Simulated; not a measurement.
# ZrO2 (P4_2/nmc), a film clamped to a substrate

Level of theory: DFT r2SCAN, scalar-relativistic, plane waves, PAW. Cutoff 500 eV, Γ-centred 6×6×6 k-points, Gaussian smearing of 0.05 eV. No spin polarisation. Energies are free energies at this smearing, counted from the undisturbed cell; pressure is positive in compression.

The starting cell (relaxed at this level; this form isn't the usual structure):

```xyz
6
Lattice="3.6015 0.0000 0.0000 0.0000 3.6015 0.0000 0.0000 0.0000 5.2281" Properties=species:S:1:pos:R:3 pbc="T T T"
Zr    0.0000    0.0000    0.0000
Zr    1.8007    1.8007    2.6141
O     0.0000    1.8007    1.0288
O     0.0000    1.8007    3.6428
O     1.8007    0.0000    1.5853
O     1.8007    0.0000    4.1994
```

The cell (6 atoms, V0 = 67.81 Å³) is strained by p along both x and y and by q along z, fractional coordinates fixed. τp = (1/V0) ∂E/∂p = (σxx + σyy)(1 + p)(1 + q) and τq = (1/V0) ∂E/∂q = σzz(1 + p)², with tension positive.

| p | q | ΔE (meV/atom) | τp (GPa) | τq (GPa) |
| --- | --- | --- | --- | --- |
| 0.000 | 0.000 | 0.00 | 0.04 | 0.01 |
| -0.025 | 0.000 | 30.40 | -35.49 | -6.88 |
| 0.025 | 0.000 | 27.35 | 30.11 | 5.40 |
| 0.000 | -0.025 | 9.97 | -6.36 | -11.57 |
| 0.000 | 0.025 | 9.21 | 5.85 | 10.22 |

Q: Get the second derivatives of the energy density.

A: Central differences give A = ∂τp/∂p = 1312 GPa (C11 + C22 + 2 C12), C = ∂τq/∂q = 436 GPa (C33) and the cross term B = ∂τq/∂p = 246 GPa (C13 + C23); ∂τp/∂q = 244 GPa must equal B, and any difference shows higher-order terms. The ions are clamped.

Q: A film of this crystal grows with z along the normal on a substrate that imposes p. How does its thickness respond, and what does the misfit cost?

A: Count p and q from the stress-free cell. A free surface needs τq = 0, so q = −(B/C) p = -0.56 p. The energy density left is (A − B²/C) p²/2 = M p², with the biaxial modulus M = 587 GPa; a misfit of 1 % costs 4.14 meV/atom, against 4.63 meV/atom if the thickness were held.

At p = 0.050 the energies along q are 107.7 (q = -0.050), 95.7 (q = -0.025), 103.4 (q = 0.000), 128.5 (q = 0.025), 168.7 (q = 0.050) meV/atom.

Q: Does the linear rule hold at this misfit?

A: A parabola through the lowest point and its neighbours has its minimum at q = -0.022, 95.5 meV/atom. With the stress left in the starting cell, τp0 and τq0, linear elasticity gives q = −(τq0 + Bp)/C = -0.028 and E = V0(τp0 p + τq0 q + Ap²/2 + Bpq + Cq²/2)/N = 103.6 meV/atom. The two agree within a tenth in energy.

Forces appear on the atoms along this scan, and letting them relax would lower the energy and soften the response.

Stretching the film in its plane thins it, but at the larger misfit the linear rule overstates both the thinning and the energy. Its 103.6 meV/atom, which includes the thickness response, is no lower than the 103.4 meV/atom computed with the thickness held, so the error is as large as the gain from thinning. The cause is anharmonicity: short-range repulsion stiffens the lattice in compression, while stretched Zr–O contacts resist less and pull less on the normal axis. For a compressive misfit the linear rule would therefore probably err towards too low an energy.

A also exceeds 2C + B, the value cubic symmetry would require, so the lattice is stiffer in the plane than along z. This fits the tetragonal distortion, in which the shorter, stronger Zr–O bonds lie closer to the plane than the longer ones. Whether oxygen relaxation along z would raise or lower the thinning ratio remains open, since it changes B as well as C.

Run times: 25 of the runs behind this (r2SCAN single point; inputs of 6 atoms) took 5 to 30 s of wall time each (median 6.5 s), on 1 to 2 threads of Arm Neoverse V1 or Intel Xeon at 2.5 GHz (Skylake/Cascade Lake). Launch command of the longest: `dft run input.yaml --threads 1 --pin off --max-ram 2560MiB --backend cpu --events-out ev --progress --plain --runs-dir out`. The hosts were shared, and the program was a development build.
